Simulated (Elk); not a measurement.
An Elk run on InHg with settings drawn from a wide range, so not all are converged; totals and levels move with the basis, and no second program has checked them. Computed with Elk 11.2.3 with local patches, DFT, PBE, all-electron APW+lo, Dirac cores, scalar-relativistic bands. Elk's input is in atomic units.

Command: `OMP_NUM_THREADS=1 elk` The run took 44 s on 1 thread of Arm Neoverse V1 (shared host), peak memory 0.06 GiB.

```
tasks
  0
  110
  115
  10
  21

xctype
  20

rgkmax
  6.5

gmaxvr
  10

lmaxapw
  8

lmaxo
  8

lmaxi
  2

nrmtscf
  1

nempty
  6

epspot
  1e-06

epsengy
  1e-05

maxscl
  60

swidth
  0.008

stype
  3

lradstp
  2

mixtype
  3

hmaxvr
  6

tforce
  .false.

sppath
  './'

avec
  3.42709298678 1.97863305845 8.33894558375
  -3.42709298678 1.97863305845 8.33894558375
  0.00000000000 -3.95726611691 8.33894558375

atoms
  2
  'In.in'
  1
  0.500000000000 0.500000000000 0.500000000000   0.000 0.000 0.000
  'Hg.in'
  1
  0.000000000000 0.000000000000 0.000000000000   0.000 0.000 0.000

ngridk
  9 9 9

wplot
  120 100 1
  -0.55 0.3

plot1d
  9 30
  0.0000000000 0.0000000000 0.0000000000
  0.5000000000 0.5000000000 0.5000000000
  0.7958000132 0.2041999868 0.5000000000
  0.5000000000 -0.2041999868 0.2041999868
  0.5000000000 -0.0000000000 -0.0000000000
  0.0000000000 0.0000000000 0.0000000000
  0.3520999934 -0.3520999934 -0.0000000000
  0.6479000066 -0.0000000000 0.3520999934
  0.5000000000 0.0000000000 0.5000000000
```

Muffin-tin radii in the species files: In 2.57, Hg 2.77 bohr.

The cell is the one relaxed in the Materials Project (mp-20132), not relaxed further here; entries there can be hypothetical. The listed cell was then made from it by scaling, straining or moving an atom.

No spin–orbit coupling, which matters for the heavy atoms here.

Problem. What does the run give?

Solution. It converged; total energy -25545.0534 Ha, charge error 0.0003 e; sphere charges In1 47.21, Hg2 78.88 e; gap none; In1 core levels 1s 27733.2, 2s 4147.9, 2p1/2 3867.8, 2p3/2 3656.9, 3s 783.8, 3p1/2 670.8, 3p3/2 632.7, 3d3/2 432.9, 3d5/2 425.1, 4s 115.4 eV below the Fermi level; 18 SCF iterations.
